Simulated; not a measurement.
## TiCl2: do energies and stresses tell the same story?

The calculation used an electronic-structure code, DFT PBE+D3(BJ), scalar-relativistic, plane waves, PAW.

Plane waves to 420 eV, a k mesh through Γ of 15×15×8 on the computed 3-atom cell and Gaussian smearing (0.10 eV); no spin polarisation.

Relaxed cell: P-3m1, a = 3.241 Å, b = 3.241 Å, c = 6.263 Å, α = 90.00°, β = 90.00°, γ = 120.00°, 3 atoms in the primitive cell. Whether it is the stable form of this composition wasn't checked.

Energies at zero smearing and pressures from the stress tensor, at volumes with shape and atoms relaxed:
```
V (Å³/atom) E − E(first) (meV/atom) P (GPa)
     16.715                     0.00     6.76
     17.285                   -19.51     4.37
     17.855                   -31.46     2.50
     18.425                   -37.58     1.07
     18.995                   -39.34     0.02
     19.565                   -37.95    -0.78
     20.135                   -34.54    -1.17
     20.894                   -28.21    -1.46
```

Task: Check P = −dE/dV between neighbouring volumes, and get the bulk modulus from the pressures alone.

Result: With 1 eV/Å³ = 160.2 GPa:
```json
{"middle V (Å³/atom)": "17.000", "−ΔE/ΔV (GPa)": "5.484", "mean P (GPa)": "5.567"}
{"middle V (Å³/atom)": "17.570", "−ΔE/ΔV (GPa)": "3.361", "mean P (GPa)": "3.433"}
{"middle V (Å³/atom)": "18.140", "−ΔE/ΔV (GPa)": "1.722", "mean P (GPa)": "1.781"}
{"middle V (Å³/atom)": "18.710", "−ΔE/ΔV (GPa)": "0.494", "mean P (GPa)": "0.545"}
{"middle V (Å³/atom)": "19.280", "−ΔE/ΔV (GPa)": "-0.391", "mean P (GPa)": "-0.378"}
{"middle V (Å³/atom)": "19.850", "−ΔE/ΔV (GPa)": "-0.958", "mean P (GPa)": "-0.975"}
{"middle V (Å³/atom)": "20.514", "−ΔE/ΔV (GPa)": "-1.335", "mean P (GPa)": "-1.315"}
```

The two differ by 0.08 GPa at most. The mean of two end pressures misses the average over a step by about ΔV² P″/12, up to 0.04 GPa here; with that taken off 0.04 GPa remains, from the smearing term (the stress is the derivative of the free energy), the finite cutoff, the mesh or the relaxation's tolerance. Around V = 18.995 Å³/atom, the two neighbours give B = −V ΔP/ΔV = 18.995 × 1.85 / 1.140 = 30.8 GPa, against B0 = 28.2 GPa from the Birch–Murnaghan fit of the energies, which describes these points poorly (B0' = 10.9).

A ferromagnetic start lost its moments in a first run, so spin was left out; other magnetic orders weren't tried.

Wall-clock times with 3 atoms in the input, where recorded: PBE+D3(BJ) cell relaxation, 10 s; PBE+D3(BJ) fixed-volume relaxation (7 runs), 16 to 27 s each; PBE+D3(BJ) single point, 30 s. They ran on one thread of Intel Xeon 6975P-C (Granite Rapids). Launch command: `dft run input.yaml --threads 1 --pin off --max-ram 2560MiB --backend cpu --events-out ev --progress --plain --runs-dir out`. Each time covers all that its run computed. The hosts were shared, so the times are rough. The program was a development build.
